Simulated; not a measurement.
# LiBr (Fm-3m): reference runs

Reference runs on LiBr: the cell as given and a disturbed copy.

Everything below comes from runs of the program. Logs are shortened: lines on timing, memory, paths and dates and some standing lists are left out, and cuts for length are marked.

## 1. Starting point

The structure is cubic, space group Fm-3m (No. 225). The conventional cell has a = 5.501 Å, b = 5.501 Å, c = 5.501 Å, α = 90.00°, β = 90.00°, γ = 90.00°. Around Br (site symmetry m-3m) lie 6 Li at 2.75 Å. Li (site symmetry m-3m) is surrounded by 6 Br at 2.75 Å.

## 2. Single point, PBE

Contents of input.yaml:

```yaml
crystal:
  lattice:
    - [0.0, 2.75065, 2.75065]
    - [2.75065, 0.0, 2.75065]
    - [2.75065, 2.75065, 0.0]
  atoms:
    - { symbol: Br, position: [0.5, 0.5, 0.5] }
    - { symbol: Li, position: [0.0, 0.0, 0.0] }
hamiltonian:
  xc: pbe
  pseudopotentials: { kind: paw }
kpoints:
  mp_grid: { grid: [8, 8, 8] }
scf:
  occupations: { method: fermi_dirac, width: 0.05 }
output:
  forces: true
  stress: true
  eigenvalues: true
  write_density: true
  write_potential: true
  elf: true
  volumetric_format: npy
```

Potentials or basis: built-in PAW.

Run with:

```
$ dft run input.yaml --threads 1 --pin off --max-ram 2560MiB --backend cpu --events-out ev --progress --plain --runs-dir out
```

Output:

```text
Warning: RAYON_NUM_THREADS=1 ignored (pool sized by the plan → 1); use --threads N
Engine: dft, aarch64-unknown-linux-gnu
Pseudopotentials: kind: paw
Pseudopotential: Br, paw, valence charge 7, recommended cutoff 420 eV (normal), Br.paw
Pseudopotential: Li, paw, valence charge 3, recommended cutoff 420 eV (normal), Li.paw
Functional definition: PBE
  parameter kappa = 0.804
  parameter beta = 0.06672455060314922
  exchange = pbe_x(kappa = kappa, mu = beta*pi^2/3)
  correlation = pbe_c(beta = beta)
Crystal: 2 atoms, lattice volume = 41.623 Å³
Basis set: ecut = 420 eV, 869 PW (Γ), exchange–correlation on 54×54×54 points (8 copies of the dense FFT grid, shifted against one another)
Bands: 9, of which v1, the nominal top of the filled ones, is band 5 counted from 1 (4 counted from 0)
Symmetry: 48 space group operations
Space group: Fm-3m (ITA 225), of the structure as read, at distance tolerance 3.5e-5 Å
k-points: 29 of 512
Non-local potential: Br, projectors of the file, l = 0: 2, l = 1: 2, l = 2: 2
Non-local potential: Li, projectors of the file, l = 0: 3, l = 1: 2, l = 2: 1
PAW form: soft (Blöchl's): semilocal exchange-correlation on the pseudo side does not see the compensation charge
PAW one-centre angular grid: Br, 110 points (default); XC on 64 Gauss nodes
PAW one-centre angular grid: Li, 110 points (default); XC on 64 Gauss nodes
Initial density: superposition of atomic densities (neutral atoms: chi_scale 0, normalization atom), corrected by the library's trained network
Initial wavefunctions: pseudopotential atomic-orbital guess
Functional: x = pbe(κ = 0.804, μ = 0.2195149727645171), c = pbe(β = 0.06672455060314922)
SCF iter   1: F=—  HF=-2990.959286 eV  |F-HF|=—  |Δ(HF+E_count)|=         —  Δρ=4.40e-4  dr2=1.37e-4  ethr=1.77e-3  ⟨swp⟩=7.5  Hψ=1955  notcnv=0
preconditioner: auto → none  [insulator: Δε(μ)=4.935 eV  Ē_g=12.922 eV  σ=0.050 eV  W_gap=1.00  n_scr=8 (ndim 8)  ℏωp=16.3 eV  f_vac=0.000  D(μ)=0.00/eV (n_scr^D=0)  ε∞_Penn≈2.6]
SCF iter   2: F=—  HF=-2990.959335 eV  |F-HF|=—  |Δ(HF+E_count)|=   4.86e-5  Δρ=1.14e-4  dr2=4.54e-6  ethr=1.37e-6  ⟨swp⟩=2.9  Hψ=670  notcnv=0
SCF iter   3: F=—  HF=-2990.959342 eV  |F-HF|=—  |Δ(HF+E_count)|=   7.21e-6  Δρ=4.55e-5  dr2=4.08e-7  ethr=4.54e-8  ⟨swp⟩=2.5  Hψ=403  notcnv=0
iter 4 did not close the SCF: its close was put off for the readings that it lacked (scf_convergence_deferred on its scf_iter line)
SCF iter   4: F=-2990.959342 eV  HF=-2990.959342 eV  |F-HF|=3.23e-9  |Δ(HF+E_count)|=   2.19e-7  Δρ=3.25e-6  dr2=6.37e-9  ethr=4.08e-9  ⟨swp⟩=2.0  Hψ=406  notcnv=0
iter 5 did not close the SCF: its close was put off for the readings that it lacked (scf_convergence_deferred on its scf_iter line)
SCF iter   5: F=-2990.959342 eV  HF=-2990.959342 eV  |F-HF|=2.15e-10  |Δ(HF+E_count)|=  8.06e-10  Δρ=9.26e-7  dr2=3.38e-10  ethr=6.37e-11  ⟨swp⟩=2.0  Hψ=377  notcnv=0
SCF iter   6: F=-2990.959342 eV  HF=-2990.959342 eV  |F-HF|=2.73e-12  |Δ(HF+E_count)|=  9.50e-11  Δρ=1.06e-7  dr2=4.14e-12  ethr=3.38e-12  ⟨swp⟩=5.0  Hψ=1264  notcnv=0
SCF 1 converged in 6 iterations: F = -2990.959342 eV  dr2 = 4.14e-12
SCF converged after 6 iterations
Free energy (F): -2990.959342 eV
Harris-Foulkes:  -2990.959342 eV  (|F-HF|=2.73e-12)
Internal energy: -2990.959342 eV  (E = F + TS)
E sigma→0 (E₀):  -2990.959342 eV
Fermi energy:    4.589265 eV
--- Per-component energies (eV) ---
  E_band       = -102.161645
  E_kinetic    = 155.619823
  E_local      = -312.155525  (includes V_loc(G=0)·N_el)
  E_nonlocal   = 37.109601
  E_hartree    = 79.958229
  E_xc         = -275.940628
  E_vxc        = -118.310257  (∫ρ·V_xc dr)
  E_paw        = -2267.625741  (= ΣΔE_a)
  E_vpaw       = -24.341734  (= ΣTr[D̂ρ^β])
  E_aug_tail   = 0.000004  (compensation charges beyond the density's cutoff)
  E_ewald      = -407.925104
  E_smearing   = -0.000000  (= −TS)
  E_closure    = -0.000000  (closes the sum)
  Σ components = -2990.959342   (vs F -2990.959342, Δ=0.00e0)
--- Forces (eV/Å), atoms counted from 1 ---
  atom   1  Br     0.00000000    -0.00000000    -0.00000000
  atom   2  Li    -0.00000000     0.00000000    -0.00000000
  max |Σ_I F_I| component: 1.18e-29 eV/Å
--- Stress (GPa, compression-positive) ---
        0.137145       0.000000       0.000000
       -0.000000       0.137145      -0.000000
        0.000000      -0.000000       0.137145
  P = ⅓ Tr σ = 0.1371 GPa (1.371 kbar)
--- Band table (eV; the first three rows and the last of 29) ---
  k-point 0: bands = ["-42.3470", "-11.3922", "2.0397", "2.0397", "2.0397", "6.9775", "12.5532", "12.5532", "12.5532"]
  k-point 1: bands = ["-42.3469", "-11.3289", "1.4556", "1.9975", "1.9975", "7.5043", "11.8074", "12.3678", "12.3678"]
  k-point 2: bands = ["-42.3465", "-11.1689", "0.3661", "1.9015", "1.9015", "8.0094", "11.2395", "11.2395", "11.7775"]
  k-point 28: bands = ["-42.3457", "-10.7360", "-0.0973", "-0.0973", "0.9011", "10.0506", "10.6110", "11.4933", "11.4933"]
```

Run time: 1.4 s. Hardware: 1 thread of Arm Neoverse V2, shared host; peak memory 0.27 GiB.

Results:

```
Free energy            : -2990.9593 eV
Pressure               : 0.1 GPa
Band gap on the k mesh : 4.94 eV, direct
```

Levels at points of the mesh, in eV from the valence-band top:
```tsv
k point	band 2	band 3	band 4	band 5	band 6	band 7	band 8	band 9
(0.00, 0.00, 0.00)	-13.43	0.00	0.00	0.00	4.94	10.51	10.51	10.51
(0.00, 0.00, -0.50)	-12.96	-2.88	-0.26	-0.26	5.63	8.11	8.11	11.75
(0.00, -0.50, -0.50)	-12.77	-2.88	-1.14	-1.14	6.24	7.12	11.62	12.43
```

A hybrid or GW would open this gap; PBE tends to underestimate it.

## 3. Single point, PBE (atoms moved at random, drawn with an rms of 0.05 Å)

Contents of input.yaml:

```yaml
crystal:
  lattice:
    - [0.0, 2.75065, 2.75065]
    - [2.75065, 0.0, 2.75065]
    - [2.75065, 2.75065, 0.0]
  atoms:
    - { symbol: Br, position: [0.480858, 0.511124, 0.508819] }
    - { symbol: Li, position: [0.018603, -0.006853, -0.001086] }
hamiltonian:
  xc: pbe
  pseudopotentials: { kind: paw }
kpoints:
  mp_grid: { grid: [8, 8, 8] }
scf:
  occupations: { method: fermi_dirac, width: 0.05 }
output:
  forces: true
  stress: true
  eigenvalues: true
```

Potentials or basis: built-in PAW.

Run with:

```
$ dft run input.yaml --threads 1 --pin off --max-ram 2560MiB --backend cpu --events-out ev --progress --plain --runs-dir out
```

Output:

```text
Warning: RAYON_NUM_THREADS=1 ignored (pool sized by the plan → 1); use --threads N
[... 9 set-up lines as earlier in the session ...]
Crystal: 2 atoms, lattice volume = 41.623 Å³
Basis set: ecut = 420 eV, 869 PW (Γ), exchange–correlation on 54×54×54 points (8 copies of the dense FFT grid, shifted against one another)
Bands: 9, of which v1, the nominal top of the filled ones, is band 5 counted from 1 (4 counted from 0)
Symmetry: 1 space group operations
Space group: P1 (ITA 1), of the structure as read, at distance tolerance 3.5e-5 Å
k-points: 260 of 512 (time reversal used)
[... 8 set-up lines as earlier in the session ...]
SCF iter   1: F=—  HF=-2990.955668 eV  |F-HF|=—  |Δ(HF+E_count)|=         —  Δρ=3.80e-4  dr2=9.53e-5  ethr=1.77e-3  ⟨swp⟩=7.3  Hψ=17456  notcnv=0
preconditioner: auto → none  [insulator: Δε(μ)=4.928 eV  Ē_g=12.930 eV  σ=0.050 eV  W_gap=1.00  n_scr=8 (ndim 8)  ℏωp=16.3 eV  f_vac=0.000  D(μ)=0.00/eV (n_scr^D=0)  ε∞_Penn≈2.6]
SCF iter   2: F=—  HF=-2990.955717 eV  |F-HF|=—  |Δ(HF+E_count)|=   4.93e-5  Δρ=1.53e-4  dr2=1.39e-5  ethr=9.53e-7  ⟨swp⟩=3.1  Hψ=6228  notcnv=0
SCF iter   3: F=—  HF=-2990.955711 eV  |F-HF|=—  |Δ(HF+E_count)|=   6.57e-6  Δρ=6.33e-5  dr2=1.84e-6  ethr=1.39e-7  ⟨swp⟩=2.0  Hψ=3380  notcnv=0
iter 4 did not close the SCF: its close was put off for the readings that it lacked (scf_convergence_deferred on its scf_iter line)
SCF iter   4: F=-2990.955710 eV  HF=-2990.955710 eV  |F-HF|=7.40e-8  |Δ(HF+E_count)|=   6.55e-7  Δρ=1.75e-5  dr2=6.53e-8  ethr=1.84e-8  ⟨swp⟩=2.3  Hψ=3192  notcnv=0
iter 5 did not close the SCF: its close was put off for the readings that it lacked (scf_convergence_deferred on its scf_iter line)
SCF iter   5: F=-2990.955710 eV  HF=-2990.955710 eV  |F-HF|=6.15e-9  |Δ(HF+E_count)|=   1.05e-7  Δρ=3.35e-6  dr2=4.81e-9  ethr=6.53e-10  ⟨swp⟩=2.0  Hψ=3514  notcnv=0
SCF iter   6: F=-2990.955710 eV  HF=-2990.955710 eV  |F-HF|=9.37e-11  |Δ(HF+E_count)|=   7.78e-9  Δρ=4.21e-7  dr2=4.33e-11  ethr=4.81e-11  ⟨swp⟩=2.0  Hψ=7718  notcnv=0
SCF 1 converged in 6 iterations: F = -2990.955710 eV  dr2 = 4.33e-11
SCF converged after 6 iterations
Free energy (F): -2990.955710 eV
Harris-Foulkes:  -2990.955710 eV  (|F-HF|=9.37e-11)
Internal energy: -2990.955710 eV  (E = F + TS)
E sigma→0 (E₀):  -2990.955710 eV
Fermi energy:    4.585319 eV
--- Per-component energies (eV) ---
  E_band       = -102.173955
  E_kinetic    = 155.669205
  E_local      = -312.626450  (includes V_loc(G=0)·N_el)
  E_nonlocal   = 37.120742
  E_hartree    = 80.168095
  E_xc         = -275.958385
  E_vxc        = -118.332659  (∫ρ·V_xc dr)
  E_paw        = -2267.626695  (= ΣΔE_a)
  E_vpaw       = -24.340957  (= ΣTr[D̂ρ^β])
  E_aug_tail   = 0.000004  (compensation charges beyond the density's cutoff)
  E_ewald      = -407.702224
  E_smearing   = -0.000000  (= −TS)
  E_closure    = -0.000000  (closes the sum)
  Σ components = -2990.955710   (vs F -2990.955710, Δ=0.00e0)
--- Forces (eV/Å), atoms counted from 1 ---
  atom   1  Br    -0.03853874     0.03847157     0.02623526
  atom   2  Li     0.03853799    -0.03847020    -0.02623372
  max |Σ_I F_I| component: 1.54e-6 eV/Å
--- Stress (GPa, compression-positive) ---
        0.283017       0.004359       0.002835
        0.004359       0.282502      -0.002829
        0.002835      -0.002829       0.198172
  P = ⅓ Tr σ = 0.2546 GPa (2.546 kbar)
--- Band table (eV; the first three rows and the last of 260) ---
  k-point 0: bands = ["-42.3369", "-11.3957", "2.0279", "2.0326", "2.0458", "6.9753", "12.4601", "12.5116", "12.5340"]
  k-point 1: bands = ["-42.3368", "-11.3326", "1.4485", "1.9886", "2.0006", "7.4987", "11.7821", "12.3494", "12.3631"]
  k-point 2: bands = ["-42.3364", "-11.1729", "0.3614", "1.8910", "1.9016", "8.0032", "11.2552", "11.2676", "11.7780"]
  k-point 259: bands = ["-42.3359", "-10.9261", "-0.8404", "1.7657", "1.7743", "7.6740", "10.1722", "10.1769", "13.7923"]
```

It took 8.6 s on 1 thread of Arm Neoverse V2, shared host; peak memory 0.4 GiB.

What came out:

```
Free energy            : -2990.9557 eV
Pressure               : 0.3 GPa
Largest force          : 0.060 eV/Å
Band gap on the k mesh : 4.93 eV, direct
```

Forces in eV/Å, atoms in the order of the input:
```
Br  -0.039  0.038  0.026
Li   0.039 -0.038 -0.026
```

Stress tensor (GPa, compression positive):
```
0.28 0.00 0.00
0.00 0.28 0.00
0.00 0.00 0.20
```
